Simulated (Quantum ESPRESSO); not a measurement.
# SmO (Fm-3m) in Quantum ESPRESSO: reference runs

Aim: a first look at SmO with PBE, on the cell as given and on a disturbed one, then over a range of volumes.

Program: Quantum ESPRESSO 7.5. These are calculated values, not measurements. Logs are shortened: lines on timing, memory, paths and dates and some standing lists are left out, and cuts for length are marked.

## (1) The crystal as given

The structure is cubic, space group Fm-3m (No. 225). The conventional cell has a = 5.032 Å, b = 5.032 Å, c = 5.032 Å, α = 90.00°, β = 90.00°, γ = 90.00°. Sm (site symmetry m-3m) is surrounded by 6 O at 2.52 Å. O (site symmetry m-3m) has 6 Sm at 2.52 Å as nearest neighbours.

## (2) Single point, PBE, collinear spin, ferromagnetic start

pw.in

```
&CONTROL
  calculation = 'scf'
  prefix = 'pwscf'
  outdir = './tmp'
  pseudo_dir = './pseudo'
  tprnfor = .true.
  tstress = .true.
  disk_io = 'low'
/
&SYSTEM
  ibrav = 0
  nat = 2
  ntyp = 2
  ecutwfc = 55
  ecutrho = 440
  nbnd = 21
  occupations = 'smearing'
  smearing = 'fd'
  degauss = 0.00367493
  nspin = 2
  starting_magnetization(1) = 0.3125
  starting_magnetization(2) = 0
/
&ELECTRONS
  conv_thr = 4d-10
  electron_maxstep = 120
  mixing_beta = 0.3
/
ATOMIC_SPECIES
Sm   150.3600 Sm.paw.z_16.atompaw.wentzcovitch.v1.2.upf
O     15.9990 O.pbe-n-kjpaw_psl.0.1.UPF
CELL_PARAMETERS angstrom
   0.0000000000    2.5160000000    2.5160000000
   2.5160000000    0.0000000000    2.5160000000
   2.5160000000    2.5160000000    0.0000000000
ATOMIC_POSITIONS crystal
Sm     0.0000000000    0.0000000000    0.0000000000
O      0.5000000000    0.5000000000    0.5000000000
K_POINTS automatic
9 9 9 0 0 0
```

pp_density.in

```
&INPUTPP
  prefix = 'pwscf'
  outdir = './tmp'
  filplot = 'density.dat'
  plot_num = 0
/
&PLOT
  nfile = 1
  filepp(1) = 'density.dat'
  iflag = 3
  output_format = 6
  fileout = 'density.cube'
/
```

pp_potential.in

```
&INPUTPP
  prefix = 'pwscf'
  outdir = './tmp'
  filplot = 'potential.dat'
  plot_num = 11
/
&PLOT
  nfile = 1
  filepp(1) = 'potential.dat'
  iflag = 3
  output_format = 6
  fileout = 'potential.cube'
/
```

pp_spin.in

```
&INPUTPP
  prefix = 'pwscf'
  outdir = './tmp'
  filplot = 'spin.dat'
  plot_num = 6
/
&PLOT
  nfile = 1
  filepp(1) = 'spin.dat'
  iflag = 3
  output_format = 6
  fileout = 'spin.cube'
/
```

Potentials or basis: SSSP 1.3 efficiency PBE.

On the command line:

```console
$ OMP_NUM_THREADS=1 pw.x -in pw.in > pw.out
$ OMP_NUM_THREADS=1 pp.x -in pp_density.in > pp_density.out
$ OMP_NUM_THREADS=1 pp.x -in pp_potential.in > pp_potential.out
$ OMP_NUM_THREADS=1 pp.x -in pp_spin.in > pp_spin.out
```

pw.out:

```text
This program is part of the open-source Quantum ESPRESSO suite
     for quantum simulation of materials; please cite
         "P. Giannozzi et al., J. Phys.:Condens. Matter 21 395502 (2009);
         "P. Giannozzi et al., J. Phys.:Condens. Matter 29 465901 (2017);
         "P. Giannozzi et al., J. Chem. Phys. 152 154105 (2020);
     in publications or presentations arising from this work. More details at

     file Sm.paw.z_16.atompaw.wentzcovitch.v1.2.upf: wavefunction(s)  6S 0P 5D 0D 4F 0F renormalized
     file O.pbe-n-kjpaw_psl.0.1.UPF: wavefunction(s)  2P renormalized
     Message from routine setup:
     using ibrav=0 with symmetry is DISCOURAGED, use correct ibrav instead

     G-vector sticks info
     --------------------
     sticks:   dense  smooth     PW     G-vecs:    dense   smooth      PW
     Sum        1369     673    211                33487    11791    2085

     Using Slab Decomposition

     bravais-lattice index     =            0
     lattice parameter (alat)  =       6.7240  a.u.
     unit-cell volume          =     214.9604 (a.u.)^3
     number of atoms/cell      =            2
     number of atomic types    =            2
     number of electrons       =        22.00
     number of Kohn-Sham states=           21
     kinetic-energy cutoff     =      55.0000  Ry
     charge density cutoff     =     440.0000  Ry
     scf convergence threshold =      4.0E-10
     mixing beta               =       0.3000
     number of iterations used =            8  plain     mixing
     Exchange-correlation= SLA  PW   PBX  PBC
                           (   1   4   3   4   0   0   0)

     celldm(1)=   6.723950  celldm(2)=   0.000000  celldm(3)=   0.000000
     celldm(4)=   0.000000  celldm(5)=   0.000000  celldm(6)=   0.000000

     crystal axes: (cart. coord. in units of alat)
               a(1) = (   0.000000   0.707107   0.707107 )
               a(2) = (   0.707107   0.000000   0.707107 )
               a(3) = (   0.707107   0.707107   0.000000 )

     reciprocal axes: (cart. coord. in units 2 pi/alat)
               b(1) = ( -0.707107  0.707107  0.707107 )
               b(2) = (  0.707107 -0.707107  0.707107 )
               b(3) = (  0.707107  0.707107 -0.707107 )

     PseudoPot. # 1 for Sm read from file:
     Sm.paw.z_16.atompaw.wentzcovitch.v1.2.upf
     Pseudo is Projector augmented-wave + core cor, Zval = 16.0
     Generated using ATOMPAW code
     Shape of augmentation charge: BESSEL
     Using radial grid of 1107 points,  8 beta functions with:
                l(1) =   0
                l(2) =   0
                l(3) =   1
                l(4) =   1
                l(5) =   2
                l(6) =   2
                l(7) =   3
                l(8) =   3
     Q(r) pseudized with 0 coefficients

     PseudoPot. # 2 for O  read from file:
     O.pbe-n-kjpaw_psl.0.1.UPF
     Pseudo is Projector augmented-wave + core cor, Zval =  6.0
     Generated using "atomic" code by A. Dal Corso  v.5.0.99 svn rev. 10869
     Shape of augmentation charge: BESSEL
     Using radial grid of 1095 points,  4 beta functions with:
                l(1) =   0
                l(2) =   0
                l(3) =   1
                l(4) =   1
     Q(r) pseudized with 0 coefficients

     atomic species   valence    mass     pseudopotential
     Sm               16.00   150.36000     Sm( 1.00)
     O                 6.00    15.99900     O ( 1.00)

     Starting magnetic structure
     atomic species   magnetization
     Sm              0.312
     O               0.000

     48 Sym. Ops., with inversion, found

   Cartesian axes

     site n.     atom                  positions (alat units)
         1        Sm     tau(   1) = (   0.0000000   0.0000000   0.0000000  )
         2        O      tau(   2) = (   0.7071068   0.7071068   0.7071068  )

     number of k points=    35  Fermi-Dirac smearing, width (Ry)=  0.0037
                       cart. coord. in units 2pi/alat
        k(    1) = (   0.0000000   0.0000000   0.0000000), wk =   0.0013717
        k(    2) = (   0.0785674   0.0785674  -0.0785674), wk =   0.0109739
        k(    3) = (   0.1571348   0.1571348  -0.1571348), wk =   0.0109739
        k(    4) = (   0.2357023   0.2357023  -0.2357023), wk =   0.0109739
        k(    5) = (   0.3142697   0.3142697  -0.3142697), wk =   0.0109739
        k(    6) = (   0.1571348   0.0000000  -0.0000000), wk =   0.0082305
[... 27 lines left out ...]
        k(   34) = (  -0.0000000  -0.4714045   0.6285394), wk =   0.0329218
        k(   35) = (  -0.0785674  -0.3928371   0.7071068), wk =   0.0329218

     Dense  grid:    33487 G-vectors     FFT dimensions: (  45,  45,  45)

     Smooth grid:    11791 G-vectors     FFT dimensions: (  32,  32,  32)

     Generating pointlists ...
     new r_m :   0.2917 (alat units)  1.9613 (a.u.) for type    1
     new r_m :   0.2917 (alat units)  1.9613 (a.u.) for type    2

     Initial potential from superposition of free atoms

     starting charge      21.9944, renormalised to      22.0000
     Starting wfcs are   36 randomized atomic wfcs

     Self-consistent Calculation

     iteration #  1     ecut=    55.00 Ry     beta= 0.30
     Davidson diagonalization with overlap
     ethr =  1.00E-02,  avg # of iterations =  2.5

     total energy              =    -646.06038083 Ry
     estimated scf accuracy    <       0.73887103 Ry

     total magnetization       =     6.00 Bohr mag/cell
     absolute magnetization    =     6.16 Bohr mag/cell

     iteration #  2     ecut=    55.00 Ry     beta= 0.30
     Davidson diagonalization with overlap
     ethr =  3.36E-03,  avg # of iterations =  1.9

     total energy              =    -646.19579452 Ry
     estimated scf accuracy    <       0.09420156 Ry

     total magnetization       =     5.78 Bohr mag/cell
     absolute magnetization    =     5.96 Bohr mag/cell

     iteration #  3     ecut=    55.00 Ry     beta= 0.30
     Davidson diagonalization with overlap
     ethr =  4.28E-04,  avg # of iterations =  1.9

     total energy              =    -646.22072430 Ry
     estimated scf accuracy    <       0.09878018 Ry

     total magnetization       =     5.99 Bohr mag/cell
     absolute magnetization    =     6.24 Bohr mag/cell
[... 115 lines left out ...]
     total energy              =    -646.25005061 Ry
     estimated scf accuracy    <          6.8E-10 Ry

     total magnetization       =     5.84 Bohr mag/cell
     absolute magnetization    =     6.04 Bohr mag/cell

     iteration # 16     ecut=    55.00 Ry     beta= 0.30
     Davidson diagonalization with overlap
     ethr =  1.87E-12,  avg # of iterations =  2.8

     total energy              =    -646.25005061 Ry
     estimated scf accuracy    <          9.7E-10 Ry

     total magnetization       =     5.84 Bohr mag/cell
     absolute magnetization    =     6.04 Bohr mag/cell

     iteration # 17     ecut=    55.00 Ry     beta= 0.30
     Davidson diagonalization with overlap
     ethr =  1.87E-12,  avg # of iterations =  1.2

     Magnetic moment per site  (integrated on atomic sphere of radius R)
     atom   1 (R=0.292)  charge= 12.5287  magn=  5.4447
     atom   2 (R=0.292)  charge=  6.4479  magn= -0.0827

     End of self-consistent calculation

 ------ SPIN UP ------------

          k = 0.0000 0.0000 0.0000 (  1459 PWs)   bands (ev):

   -24.9580  -4.0422  -4.0422  -4.0422  -3.7338  11.1714  11.1714  11.1714
    14.8393  15.0506  15.0506  15.0506  15.3249  15.6380  15.6380  15.6380
    16.7119  16.7119  16.7119  19.1223  19.1223

          k = 0.0786 0.0786-0.0786 (  1459 PWs)   bands (ev):

   -24.9407  -4.7355  -4.0556  -4.0556  -3.0880  10.7898  11.0077  11.0077
    14.7939  14.9836  14.9836  15.0519  15.4515  15.5325  15.5325  16.0097
    16.8457  17.0504  17.0504  19.5647  19.5647

          k = 0.1571 0.1571-0.1571 (  1474 PWs)   bands (ev):

   -24.8967  -5.4961  -4.0891  -4.0891  -2.4484  10.0289  10.6255  10.6255
    14.7465  14.8709  14.8709  15.0551  15.3368  15.3711  15.3711  17.0634
    17.4483  17.8748  17.8748  20.6395  20.6395

          k = 0.2357 0.2357-0.2357 (  1477 PWs)   bands (ev):

   -24.8460  -6.0832  -4.1266  -4.1266  -1.9999   9.3344  10.2365  10.2365
    14.7908  14.7908  14.8147  15.0588  15.2665  15.2665  15.3001  17.2947
    18.8755  18.8755  19.1409  21.9561  21.9561

          k = 0.3143 0.3143-0.3143 (  1486 PWs)   bands (ev):

   -24.8125  -6.4025  -4.1506  -4.1506  -1.7713   8.9348  10.0037  10.0037
    14.7530  14.7530  14.9048  15.0612  15.2202  15.2202  15.3122  17.4748
    19.6067  19.6067  20.4477  23.1162  23.1162

          k = 0.1571 0.0000-0.0000 (  1451 PWs)   bands (ev):
[... 157 lines left out ...]
   -24.7894  -5.8863  -4.6871  -4.3060  -2.2917   9.6926  10.2985  10.9782
    14.7113  14.7543  14.9133  14.9955  15.1122  15.2317  15.3413  17.0347
    18.0633  19.9906  20.3171  22.6478  24.6535

          k =-0.0786-0.5500 0.7071 (  1480 PWs)   bands (ev):

   -24.7672  -5.3520  -4.7769  -4.5865  -3.0836  10.6958  11.0402  11.1411
    14.0910  14.7753  14.9458  14.9583  15.0640  15.3406  15.3564  15.6734
    19.2661  20.0332  21.6969  21.9692  24.2024

          k =-0.0000-0.4714 0.6285 (  1486 PWs)   bands (ev):

   -24.7629  -5.3405  -5.0550  -4.5740  -2.7686  10.2632  10.9534  11.1135
    14.4808  14.7605  14.9706  14.9936  15.0397  15.2809  15.3369  16.0841
    18.7744  19.7532  21.8490  22.3196  25.0269

          k =-0.0786-0.3928 0.7071 (  1485 PWs)   bands (ev):

   -24.7646  -5.4849  -4.8117  -4.7660  -2.5855  10.0124  10.9387  11.0484
    14.6522  14.7318  14.9868  14.9924  15.0432  15.2343  15.3371  16.7642
    17.7349  19.8257  21.9134  22.6189  24.9449

 ------ SPIN DOWN ----------

          k = 0.0000 0.0000 0.0000 (  1459 PWs)   bands (ev):

   -22.4322  -3.8115  -2.0571  -2.0571  -2.0571  11.2405  11.2405  11.2405
    16.3979  17.7665  17.7665  17.7665  18.0079  19.2298  19.2298  19.2298
    19.3057  19.3057  19.3057  20.1703  20.1703

          k = 0.0786 0.0786-0.0786 (  1459 PWs)   bands (ev):

   -22.4112  -4.1205  -2.0705  -2.0705  -1.8141  10.9133  11.0709  11.0709
    16.9820  17.3144  17.9427  17.9427  18.4834  19.1489  19.1489  19.2468
    19.3078  19.3562  19.3562  20.6370  20.6370

          k = 0.1571 0.1571-0.1571 (  1474 PWs)   bands (ev):

   -22.3573  -4.7059  -2.1040  -2.1040  -1.3961  10.2343  10.6792  10.6792
    17.1034  18.3178  18.3303  18.3303  18.8330  19.0612  19.0612  19.3130
    19.3578  19.6170  19.6170  21.7055  21.7055

          k = 0.2357 0.2357-0.2357 (  1477 PWs)   bands (ev):

   -22.2949  -5.2260  -2.1412  -2.1412  -1.0662   9.6013  10.2841  10.2841
    17.3682  18.6077  18.6077  18.8201  18.9348  19.0245  19.0245  19.3189
    20.1772  20.1772  20.5417  23.0340  23.0340

          k = 0.3143 0.3143-0.3143 (  1486 PWs)   bands (ev):

   -22.2536  -5.5222  -2.1651  -2.1651  -0.8938   9.2346  10.0485  10.0485
    17.9371  18.5269  18.7064  18.7064  18.9165  19.0136  19.0136  19.3228
    20.6961  20.6961  21.9991  24.2295  24.2295

          k = 0.1571 0.0000-0.0000 (  1451 PWs)   bands (ev):
[... 157 lines left out ...]
   -22.2260  -5.0329  -2.8093  -2.3849  -1.3415   9.8739  10.3822  11.1641
    17.0740  18.2070  18.7039  18.8362  18.8818  18.9738  19.1339  19.5270
    19.6280  21.0309  21.7117  23.6454  25.8974

          k =-0.0786-0.5500 0.7071 (  1480 PWs)   bands (ev):

   -22.1994  -4.4020  -3.1598  -2.6926  -2.0431  10.8013  11.2411  11.2968
    15.3337  18.5516  18.8169  18.8473  18.9232  18.9301  19.2016  19.3141
    20.2760  21.3387  22.7952  23.3151  25.5249

          k =-0.0000-0.4714 0.6285 (  1486 PWs)   bands (ev):

   -22.1939  -4.5611  -3.2312  -2.7126  -1.7235  10.3663  11.1178  11.3240
    16.1341  18.2592  18.8131  18.8480  18.9002  18.9419  19.1509  19.3554
    20.3735  20.7093  23.2077  23.3773  26.1320

          k =-0.0786-0.3928 0.7071 (  1485 PWs)   bands (ev):

   -22.1959  -4.6791  -2.9753  -2.9527  -1.5169  10.0984  11.1347  11.2469
    16.8731  17.7469  18.8110  18.8594  18.8866  18.9659  19.0969  19.5016
    19.7587  20.8117  23.2656  23.6570  26.0461

     the Fermi energy is    15.3275 ev

!    total energy              =    -646.25005061 Ry
     total all-electron energy =      -755.096943 Ry
     estimated scf accuracy    <          3.9E-11 Ry
     smearing contrib. (-TS)   =      -0.00491708 Ry
     internal energy E=F+TS    =    -646.24513353 Ry

     The total energy is F=E-TS. E is the sum of the following terms:
     one-electron contribution =     -40.04911282 Ry
     hartree contribution      =      41.45807813 Ry
     xc contribution           =     -26.42957653 Ry
     ewald contribution        =    -162.79228706 Ry
     one-center paw contrib.   =    -458.43223525 Ry

     total magnetization       =     5.84 Bohr mag/cell
     absolute magnetization    =     6.04 Bohr mag/cell

     convergence has been achieved in  17 iterations

     Forces acting on atoms (cartesian axes, Ry/au):

     atom    1 type  1   force =     0.00000000   -0.00000000   -0.00000000
     atom    2 type  2   force =    -0.00000000    0.00000000   -0.00000000

     Total force =     0.000000     Total SCF correction =     0.000000

     Computing stress (Cartesian axis) and pressure

          total   stress  (Ry/bohr**3)                   (kbar)     P=        1.49
   0.00001011   0.00000000   0.00000000            1.49        0.00        0.00
   0.00000000   0.00001011   0.00000000            0.00        1.49        0.00
   0.00000000   0.00000000   0.00001011            0.00        0.00        1.49

=------------------------------------------------------------------------------=
   JOB DONE.
=------------------------------------------------------------------------------=
```

Wall time 2.2 min (1 thread of Arm Neoverse V1, shared host); peak memory 0.39 GiB.

What came out:

```yaml
Free_energy: -8792.6799 eV
Pressure: 0.1 GPa
Band_gap_on_the_k_mesh: none (metal or under the smearing width)
Net_moment: 5.84 μB per cell
Absolute_moment: 6.04 μB per cell
Site_moments: Sm +5.44; O -0.08 μB
Valence_electrons_inside_the_program's_atomic_spheres: Sm 12.53; O 6.45
```

Levels at points of the mesh, in eV from the Fermi level:
Spin up:
```tsv
k point	band 10	band 11	band 12	band 13	band 14	band 15	band 16	band 17	band 18	band 19
(0.00, 0.00, 0.00)	-0.28	-0.28	-0.28	0.00	0.31	0.31	0.31	1.38	1.38	1.38
```
Spin down:
| k point | band 5 | band 6 | band 7 | band 8 | band 9 | band 10 | band 11 | band 12 |
| --- | --- | --- | --- | --- | --- | --- | --- | --- |
| (0.00, 0.00, 0.00) | -17.38 | -4.09 | -4.09 | -4.09 | 1.07 | 2.44 | 2.44 | 2.44 |

Caveat: the magnetic or orbital state may not be the lowest; spin-orbit coupling is left out, which moves the levels of the heavy elements; without U or exact exchange the f levels are misplaced, which can close gaps and shift moments and volumes. The state reached can hang on the start; a lower one may exist.

## (3) Single point, PBE, collinear spin, ferromagnetic start (atoms moved at random, drawn with an rms of 0.05 Å)

Changes to pw.in since step 2:

```diff
@@ -7,3 +7,3 @@
   tstress = .true.
-  disk_io = 'low'
+  disk_io = 'nowf'
 /
@@ -36,4 +36,4 @@
 ATOMIC_POSITIONS crystal
-Sm     0.0000000000    0.0000000000    0.0000000000
-O      0.5000000000    0.5000000000    0.5000000000
+Sm    -0.0095950000    0.0026250000    0.0141550000
+O      0.5115660000    0.4868100000    0.4895850000
 K_POINTS automatic
```

Potentials or basis: SSSP 1.3 efficiency PBE.

On the command line:

```console
$ OMP_NUM_THREADS=1 pw.x -in pw.in > pw.out
```

Run time: 15 min. Hardware: 1 thread of Arm Neoverse V1, shared host; peak memory 0.7 GiB.

Results (log left out):

```
Free energy                                           : -8792.6582 eV
Pressure                                              : 0.7 GPa
Largest force                                         : 0.422 eV/Å
Band gap on the k mesh                                : none (metal or under the smearing width)
Net moment                                            : 5.86 μB per cell
Absolute moment                                       : 6.06 μB per cell
Site moments                                          : Sm +5.40; O -0.09 μB
Valence electrons inside the program's atomic spheres : Sm 12.21; O 6.27
```

Forces in eV/Å, atoms in the order of the input:
```
Sm  -0.417 -0.034  0.054
O    0.417  0.034 -0.054
```

Stress tensor (GPa, compression positive):
```
1.47 0.00 0.01
0.00 0.35 0.00
0.01 0.00 0.36
```

Levels at points of the mesh, in eV from the Fermi level:
Spin up:
```tsv
k point	band 12	band 13	band 14	band 15	band 16	band 17
(0.00, 0.00, 0.00)	-0.27	-0.07	0.27	0.27	0.33	1.37
```
Spin down:
```csv
k point,band 5,band 6,band 7,band 8,band 9,band 10,band 11,band 12
"(0.00, 0.00, 0.00)",-17.37,-4.14,-4.14,-4.13,1.05,2.43,2.46,2.47
```

Caveat: the magnetic or orbital state may not be the lowest; spin-orbit coupling is left out, which moves the levels of the heavy elements; without U or exact exchange the f levels are misplaced, which can close gaps and shift moments and volumes. The state reached can hang on the start; a lower one may exist.

[end of part 1 of 2]
